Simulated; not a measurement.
A run of the program:

Contents of input.yaml:

```yaml
crystal:
  lattice:
    - [4.52, 0.0, 0.0]
    - [0.0, 4.52, 0.0]
    - [0.0, 0.0, 9.12]
  atoms:
    - { symbol: Ce, position: [0.0, 0.5, 0.74], spin: 1.0 }
    - { symbol: Ce, position: [0.5, 0.0, 0.26], spin: 1.0 }
    - { symbol: Te, position: [0.0, 0.5, 0.375] }
    - { symbol: Te, position: [0.5, 0.0, 0.625] }
    - { symbol: Te, position: [0.5, 0.5, 0.0] }
    - { symbol: Te, position: [0.0, 0.0, 0.0] }
hamiltonian:
  xc: pbe
  pseudopotentials: { kind: paw }
magnetization:
  spin_polarized: true
kpoints:
  mp_grid: { grid: [6, 6, 3] }
scf:
  occupations: { method: fermi_dirac, width: 0.05 }
output:
  forces: true
  stress: true
  eigenvalues: true
```

Potentials or basis: built-in PAW.

Command:

```sh
$ dft run input.yaml --threads 2 --pin off --max-ram 5632MiB --backend cpu --events-out ev --progress --plain --runs-dir out
```

Hardware: 2 threads of Arm Neoverse V1 (shared host).

Estimate the wall time of this run.

Wall time 7.4 min on 2 threads of Arm Neoverse V1 (shared host), peak memory 2.5 GiB. Counts: scf iterations 30, plane waves 3679, k points 20, bands 63.
